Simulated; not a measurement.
Mn3Si:

```
Mn Si
1.0
     0.00000    2.86100    2.86100
     2.86100    0.00000    2.86100
     2.86100    2.86100    0.00000
Mn Si
3 1
Cartesian
  4.2915 4.2915 4.2915
  1.4305 1.4305 1.4305
  2.8610 2.8610 2.8610
  0.0000 0.0000 0.0000
```

Program: an electronic-structure code. Alike in all runs: task band structure; spin collinear, ferromagnetic start; cell as given; k mesh 8 × 8 × 8; cutoff (eV) 282; smearing fermi-dirac 0.05 eV; basis error allowed 0.002 eV/atom.

Q: Order these runs on this cell by their pressure, lowest first.
A. level r2SCAN; potentials or basis all-electron LAPW, scalar-relativistic
B. level LDA; potentials or basis all-electron LAPW, scalar-relativistic
C. level PBEsol; potentials or basis all-electron LAPW, non-relativistic

A: B (-23.3 GPa), C (-13.6 GPa), A (-4.7 GPa).

Not every run made on this cell is shown here.

Wall-clock times with 4 atoms in the input: PBEsol band structure, 27 s; LDA band structure, 27 s; r2SCAN band structure, 6.1 min. They ran on 4 threads of Arm Neoverse V1. Each time covers all that its run computed. The hosts were shared, and the program was a development build.
